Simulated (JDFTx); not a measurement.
# HgS (Fm-3m) in JDFTx: reference runs

Aim: a first look at HgS with PBEsol, on the cell as given, and energy against volume gives the equilibrium volume and stiffness.

All numbers are computed with JDFTx 1.7.0 (patched build); they aren't measurements. Logs are shortened: lines on timing, memory, paths and dates and some standing lists are left out, and cuts for length are marked. The log counts tension as positive stress, the text compression.

### 1 The crystal as given

The structure is cubic, space group Fm-3m (No. 225). The conventional cell has a = 5.582 Å, b = 5.582 Å, c = 5.582 Å, α = 90.00°, β = 90.00°, γ = 90.00°. Hg (site symmetry m-3m) has 6 S at 2.79 Å as nearest neighbours. S (site symmetry m-3m) has 6 Hg at 2.79 Å as nearest neighbours.

Measurements of this composition are mostly on another form, of space group No. 152.

### 2 Single point, PBEsol

HgS.in reads:

```
lattice \
    0.0000000000     5.2737815282     5.2737815282 \
    5.2737815282     0.0000000000     5.2737815282 \
    5.2737815282     5.2737815282     0.0000000000
coords-type Lattice
ion Hg     0.0000000000     0.0000000000     0.0000000000 1
ion S      0.5000000000     0.5000000000     0.5000000000 1

ion-species pseudo/Hg.upf
ion-species pseudo/S.upf
elec-cutoff 33 264
elec-ex-corr gga-PBEsol
kpoint-folding 8 8 8
elec-smearing Fermi 0.0018374661
elec-n-bands 19
electronic-SCF nIterations 100 energyDiffThreshold 1e-09
electronic-minimize nIterations 30 energyDiffThreshold 1e-7
converge-empty-states yes
forces-output-coords Cartesian

dump-name run.$VAR
dump End Ecomponents EigStats BandEigs Kpoints Forces Stress
```

Potentials or basis: PseudoDojo-SR-PBEsol-0.4.1-standard with smoothed tails.

Launch:

```
$ jdftx -c 1 -i HgS.in -o HgS.out
```

Standard output:

```text
*************** JDFTx 1.7.0 (patched build) ***************

[... 9 lines left out ...]
---------- Initializing the Grid ----------
R =
[            0      5.27378      5.27378  ]
[      5.27378            0      5.27378  ]
[      5.27378      5.27378            0  ]
unit cell volume = 293.357
G =
[    -0.5957     0.5957     0.5957  ]
[     0.5957    -0.5957     0.5957  ]
[     0.5957     0.5957    -0.5957  ]
Minimum fftbox size, Smin = [  56  56  56  ]
Chosen fftbox size, S = [  56  56  56  ]

---------- Initializing tighter grid for wavefunction operations ----------
R =
[            0      5.27378      5.27378  ]
[      5.27378            0      5.27378  ]
[      5.27378      5.27378            0  ]
unit cell volume = 293.357
G =
[    -0.5957     0.5957     0.5957  ]
[     0.5957    -0.5957     0.5957  ]
[     0.5957     0.5957    -0.5957  ]
Minimum fftbox size, Smin = [  40  40  40  ]
Chosen fftbox size, S = [  40  40  40  ]

---------- Exchange Correlation functional ----------
Initalized PBEsol GGA exchange.
Initalized PBEsol GGA correlation.

---------- Setting up pseudopotentials ----------
Width of ionic core gaussian charges (only for fluid interactions / plotting) set to 0

Reading pseudopotential file 'pseudo/Hg.upf':
  'Hg' pseudopotential, 'PBESOL' functional
  Generated using ONCVPSP code by D. R. Hamann
  20 valence electrons, 4 orbitals, 7 projectors, 1001 radial grid points, with lMax = 3
    5S    l: 0   occupation:  2.0   eigenvalue: -4.345523
    5P    l: 1   occupation:  6.0   eigenvalue: -2.445050
    5D    l: 2   occupation: 10.0   eigenvalue: -0.363070
    6S    l: 0   occupation:  2.0   eigenvalue: -0.252345
  Core radius for overlap checks: 1.57 bohrs.

Reading pseudopotential file 'pseudo/S.upf':
  'S' pseudopotential, 'PBESOL' functional
  Generated using ONCVPSP code by D. R. Hamann
  6 valence electrons, 2 orbitals, 6 projectors, 1001 radial grid points, with lMax = 2
    3S    l: 0   occupation:  2.0   eigenvalue: -0.631879
    3P    l: 1   occupation:  4.0   eigenvalue: -0.256451
  Core radius for overlap checks: 1.58 bohrs.

Initialized 2 species with 2 total atoms.

Folded 1 k-points by 8x8x8 to 512 k-points.

---------- Setting up k-points, bands, fillings ----------
Reduced to 29 k-points under symmetry.
Computing the number of bands and number of electrons
Calculating initial fillings.
nElectrons:  26.000000   nBands: 19   nStates: 29

----- Setting up reduced wavefunction bases (one per k-point) -----
average nbasis = 2655.572 , ideal nbasis = 2656.203

---------- Setting up ewald sum ----------
Optimum gaussian width for ewald sums = 2.395260 bohr.
Real space sum over 1331 unit cells with max indices [  5  5  5  ]
Reciprocal space sum over 2197 terms with max indices [  6  6  6  ]

---------- Allocating electronic variables ----------
Initializing wave functions:  linear combination of atomic orbitals
Note: number of bands (19) exceeds available atomic orbitals (14)
Hg pseudo-atom occupations:   s ( 2 2 )  p ( 6 )  d ( 10 )
S pseudo-atom occupations:   s ( 2 )  p ( 4 )
	FillingsUpdate:  mu: +0.439731970  nElectrons: 26.000000
LCAOMinimize: Iter:   0  F: -166.3164534503656000  |grad|_K:  3.682e-03  alpha:  1.000e+00
	FillingsUpdate:  mu: +0.392396650  nElectrons: 26.000000
LCAOMinimize: Iter:   1  F: -166.3535325663427216  |grad|_K:  2.385e-04  alpha:  4.951e-01  linmin:  2.174e-01  cgtest: -1.000e+00
LCAOMinimize: 	Bad step direction: g.d > 0.
[... 7 lines of inner loops ...]
LCAOMinimize: Iter:   4  F: -166.3536830126876112  |grad|_K:  1.744e-06  alpha:  8.973e-01  linmin:  3.442e-04  cgtest:  4.676e-02
	FillingsUpdate:  mu: +0.394751231  nElectrons: 26.000000
LCAOMinimize: Iter:   5  F: -166.3536830243586166  |grad|_K:  4.067e-07  alpha:  7.334e-01  linmin:  5.420e-05  cgtest:  1.600e-04
LCAOMinimize: Converged (|Delta F|<1.000000e-06 for 2 iters).

-------- Electronic minimization -----------
Will mix electronic density at each iteration.
	FillingsUpdate:  mu: +0.394751231  nElectrons: 26.000000
	FillingsUpdate:  mu: +0.390602571  nElectrons: 26.000000
SCF: Cycle:  0   F: -166.404564825145940   dF: -5.088e-02   |Residual|: 7.507e-02   |deigs|: 1.106e-01
	FillingsUpdate:  mu: +0.376797377  nElectrons: 26.000000
SCF: Cycle:  1   F: -166.415789982466748   dF: -1.123e-02   |Residual|: 1.921e-02   |deigs|: 1.282e-02
	FillingsUpdate:  mu: +0.373066186  nElectrons: 26.000000
SCF: Cycle:  2   F: -166.416205911287562   dF: -4.159e-04   |Residual|: 5.698e-03   |deigs|: 2.518e-03
	FillingsUpdate:  mu: +0.372792320  nElectrons: 26.000000
SCF: Cycle:  3   F: -166.416219631811515   dF: -1.372e-05   |Residual|: 2.161e-03   |deigs|: 1.139e-03
	FillingsUpdate:  mu: +0.372944311  nElectrons: 26.000000
SCF: Cycle:  4   F: -166.416221331121363   dF: -1.699e-06   |Residual|: 4.038e-04   |deigs|: 4.568e-04
	FillingsUpdate:  mu: +0.372942580  nElectrons: 26.000000
SCF: Cycle:  5   F: -166.416221846580100   dF: -5.155e-07   |Residual|: 1.003e-04   |deigs|: 2.159e-04
	FillingsUpdate:  mu: +0.372966158  nElectrons: 26.000000
SCF: Cycle:  6   F: -166.416221994916583   dF: -1.483e-07   |Residual|: 7.788e-05   |deigs|: 1.406e-04
	FillingsUpdate:  mu: +0.372963876  nElectrons: 26.000000
SCF: Cycle:  7   F: -166.416222052814987   dF: -5.790e-08   |Residual|: 3.479e-05   |deigs|: 1.959e-04
	FillingsUpdate:  mu: +0.372970347  nElectrons: 26.000000
SCF: Cycle:  8   F: -166.416222069608949   dF: -1.679e-08   |Residual|: 2.324e-05   |deigs|: 1.281e-04
	FillingsUpdate:  mu: +0.372967957  nElectrons: 26.000000
SCF: Cycle:  9   F: -166.416222076909548   dF: -7.301e-09   |Residual|: 2.865e-06   |deigs|: 1.837e-04
	FillingsUpdate:  mu: +0.372967912  nElectrons: 26.000000
SCF: Cycle: 10   F: -166.416222078685365   dF: -1.776e-09   |Residual|: 3.591e-06   |deigs|: 1.696e-04
	FillingsUpdate:  mu: +0.372968375  nElectrons: 26.000000
SCF: Cycle: 11   F: -166.416222079562658   dF: -8.773e-10   |Residual|: 3.056e-06   |deigs|: 1.714e-04
	FillingsUpdate:  mu: +0.372968771  nElectrons: 26.000000
SCF: Cycle: 12   F: -166.416222079790572   dF: -2.279e-10   |Residual|: 6.490e-07   |deigs|: 1.119e-04
SCF: Converged (|Delta E|<1.000000e-09 for 2 iters).

Setting wave functions to eigenvectors of Hamiltonian
Converging empty states (this may take a while):
EmptyStates: None of the convergence criteria satisfied.
|deigs|: 1.038e-03

# Stress tensor in Cartesian coordinates [Eh/a0^3]:
[  0.000170291            0            0  ]
[            0  0.000170291            0  ]
[            0            0  0.000170291  ]

# Ionic positions in lattice coordinates:
ion Hg   0.000000000000000   0.000000000000000   0.000000000000000 1
ion S   0.500000000000000   0.500000000000000   0.500000000000000 1

# Forces in Cartesian coordinates:
force Hg  -0.000000000000000   0.000000000000000  -0.000000000000000 1
force S   0.000000000000000  -0.000000000000000   0.000000000000000 1

# Energy components:
   Eewald =     -107.1591487336668536
       EH =       46.8394695967042978
     Eloc =     -145.6265619957693787
      Enl =        7.4839907195492312
      Exc =      -30.5472328250961382
 Exc_core =       11.1563098538887804
       KE =       51.4372781829887771
-------------------------------------
     Etot =     -166.4158952014012698
       TS =        0.0003268783893038
-------------------------------------
        F =     -166.4162220797905718

IonicMinimize: Iter:   0  F: -166.416222079790572  |grad|_K:  2.069e-41
IonicMinimize: Converged (|grad|_K<1.000000e-04).

#--- Lowdin population analysis ---
# oxidation-state Hg +1.001
# oxidation-state S -0.820

Dumping 'run.eigStats' ...
	eMin: -3.829939 at state 0 ( [ +0.000000 +0.000000 +0.000000 ] spin 0 )
	HOMO: +0.371361 at state 10 ( [ +0.000000 +0.125000 -0.250000 ] spin 0 )
	mu  : +0.372969
	LUMO: +0.373941 at state 9 ( [ +0.000000 +0.125000 -0.375000 ] spin 0 )
	eMax: +0.878179 at state 17 ( [ +0.000000 +0.375000 +0.375000 ] spin 0 )
	HOMO-LUMO gap: +0.002579
	Optical gap  : +0.040501 at state 9 ( [ +0.000000 +0.125000 -0.375000 ] spin 0 )
WARNING: the last solve of the electrons (or of bands or displaced states from it) ended unconverged.
Done!
```

It took 80 s on 1 thread of Arm Neoverse V1, shared host; peak memory 0.12 GiB.

What came out:

| Quantity | Value |
| --- | --- |
| Free energy | -4528.4161 eV |
| Pressure | -5.0 GPa |
| Band gap on the k mesh | none (metal or under the smearing width) |
| Loewdin charges | Hg +1.00; S -0.82 e |

Caveat: the atomic charges don't sum to the cell's charge; the empty levels aren't tightly converged.

### 3 Equation of state, PBEsol, 20.43 Å³/atom (volume scaled by 0.94)

HgS.in, as its differences from that of step 2:

```diff
@@ -1,5 +1,5 @@
 lattice \
-    0.0000000000     5.2737815282     5.2737815282 \
-    5.2737815282     0.0000000000     5.2737815282 \
-    5.2737815282     5.2737815282     0.0000000000
+    0.0000000000     5.1661231254     5.1661231254 \
+    5.1661231254     0.0000000000     5.1661231254 \
+    5.1661231254     5.1661231254     0.0000000000
 coords-type Lattice
@@ -17,3 +17,2 @@
 electronic-minimize nIterations 30 energyDiffThreshold 1e-7
-converge-empty-states yes
 forces-output-coords Cartesian
```

Potentials or basis: PseudoDojo-SR-PBEsol-0.4.1-standard with smoothed tails.

Launch:

```
$ jdftx -c 1 -i HgS.in -o HgS.out
```

Wall time 70 s (1 thread of Arm Neoverse V1, shared host); peak memory 0.12 GiB.

It converged, with:

| Property | Result |
| --- | --- |
| Free energy | -4528.4660 eV |
| Pressure | -0.9 GPa |
| Band gap on the k mesh | none (metal or under the smearing width) |
| Loewdin charges | Hg +1.03; S -0.84 e |

### 4 Equation of state, PBEsol, 20.87 Å³/atom (volume scaled by 0.96)

HgS.in, as its differences from that of step 3:

```diff
@@ -1,5 +1,5 @@
 lattice \
-    0.0000000000     5.1661231254     5.1661231254 \
-    5.1661231254     0.0000000000     5.1661231254 \
-    5.1661231254     5.1661231254     0.0000000000
+    0.0000000000     5.2025054728     5.2025054728 \
+    5.2025054728     0.0000000000     5.2025054728 \
+    5.2025054728     5.2025054728     0.0000000000
 coords-type Lattice
@@ -20,2 +20,2 @@
 dump-name run.$VAR
-dump End Ecomponents EigStats BandEigs Kpoints Forces Stress
+dump End Ecomponents EigStats BandEigs Kpoints Forces Stress ElecDensity Dtot KEdensity
```

Launch:

```
$ jdftx -c 1 -i HgS.in -o HgS.out
```

It took 72 s on 1 thread of Arm Neoverse V1, shared host; peak memory 0.12 GiB.

Results (log left out):

```
Free energy            : -4528.4570 eV
Pressure               : -2.4 GPa
Band gap on the k mesh : none (metal or under the smearing width)
Loewdin charges        : Hg +1.02; S -0.83 e
```

### 5 Equation of state, PBEsol, 21.30 Å³/atom (volume scaled by 0.98)

HgS.in, as its differences from that of step 4:

```diff
@@ -1,5 +1,5 @@
 lattice \
-    0.0000000000     5.2025054728     5.2025054728 \
-    5.2025054728     0.0000000000     5.2025054728 \
-    5.2025054728     5.2025054728     0.0000000000
+    0.0000000000     5.2383859548     5.2383859548 \
+    5.2383859548     0.0000000000     5.2383859548 \
+    5.2383859548     5.2383859548     0.0000000000
 coords-type Lattice
```

Launch:

```
$ jdftx -c 1 -i HgS.in -o HgS.out
```

Run time: 72 s. Hardware: 1 thread of Arm Neoverse V1, shared host; peak memory 0.12 GiB.

The run converged. Its results:

- Free energy: -4528.4400 eV
- Pressure: -3.8 GPa
- Band gap on the k mesh: none (metal or under the smearing width)
- Loewdin charges: Hg +1.01; S -0.82 e

(Part 1 of 2 ends here.)
